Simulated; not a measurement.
HgPt: computed properties

Theory: DFT PBEsol, scalar-relativistic, plane waves, PAW.

Settings: cutoff 420 eV, Γ-centred mesh 14×14×12 on the computed 2-atom cell, Gaussian smearing of 0.10 eV; no spin polarisation.

The structure is relaxed at this level of theory with its symmetry kept. Whether it is the stable form of this composition wasn't checked.

Space group P4/mmm (No. 123). a = 2.977 Å, b = 2.977 Å, c = 3.872 Å, α = 90.00°, β = 90.00°, γ = 90.00°
```tsv
atom	site	symmetry	x	y	z
Hg	1a	4/mmm	0.0000	0.0000	0.0000
Pt	1d	4/mmm	0.5000	0.5000	0.5000
```

**Question.** Formation energy from the elements' standard states (Br, Hg as crystals; uncorrected)?

**Answer.** -0.032 eV/atom.

**Question.** Density of states at the Fermi level?

**Answer.** 0.48 states/eV per cell.

**Question.** Löwdin character within 0.5 eV of the Fermi level?

**Answer.** Pt 5d 46 %, Pt 6s 14 %, Hg 6s 14 %, unprojected 22 %.

**Question.** Bulk modulus?

**Answer.** 177 GPa.

**Question.** Its pressure derivative?

**Answer.** 5.6.

**Question.** Bader charges (e)?

**Answer.** Hg (1 in the cell) 0.24, Pt (1 in the cell) -0.24.

Spin-orbit coupling is left out, which matters for the bands of heavy elements.

Time and hardware: 11 of the runs behind this took 1.6 to 45 s of wall time each (median 25 s), on 1 to 4 threads of Arm Neoverse V1 or Arm Neoverse V2 (where recorded). Some hosts were shared, and the program was a development build.
